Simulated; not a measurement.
# ZnO (P6_3mc), random displacements

Theory: DFT r2SCAN, scalar-relativistic, plane waves, PAW. Settings: plane waves to 500 eV, k-mesh 12×12×6 (Γ-centred), Gaussian smearing 0.05 eV. No spin polarisation. Energies are free energies at this smearing, counted from the undisturbed cell; pressure is positive in compression.

Zero of the scan (as given, not relaxed at this level):

```xyz
4
Lattice="3.2494 0.0000 0.0000 -1.6247 2.8141 0.0000 0.0000 0.0000 5.2038" Properties=species:S:1:pos:R:3 pbc="T T T"
Zn    0.0000    1.8760    0.0000
Zn    1.6247    0.9380    2.6019
O     0.0000    1.8760    1.9884
O     1.6247    0.9380    4.5903
```

After a displacement of all atoms with no net shift and a strain of the cell, the run gives ΔE = 381.1 meV/atom; stress (xx, yy, zz, yz, xz, xy; compression positive) (27.08, 8.14, 3.95, 2.72, -14.77, 6.95) GPa; gap on the mesh 1.31 eV.

| atom | Fx (eV/Å) | Fy | Fz |
| --- | --- | --- | --- |
| Zn1 | -3.407 | 1.703 | 1.070 |
| Zn2 | -5.617 | -3.139 | 2.565 |
| O3 | 5.928 | 3.221 | -3.270 |
| O4 | 3.095 | -1.785 | -0.364 |

Problem. Which displacements (Å, in the unstrained cell) and strain were applied?

Solution.
| atom | ux | uy | uz |
| --- | --- | --- | --- |
| Zn1 | 0.21 | -0.04 | 0.03 |
| Zn2 | 0.13 | 0.09 | -0.05 |
| O3 | -0.21 | -0.07 | 0.09 |
| O4 | -0.13 | 0.02 | -0.07 |
Strain (Voigt, engineering shear): (0.0176, -0.0227, -0.0113, -0.1186, -0.0663, -0.0127).

Cost: 1 run of about 2.6 core-minutes, on AMD EPYC 7R43 (Zen 3) (shared hosts).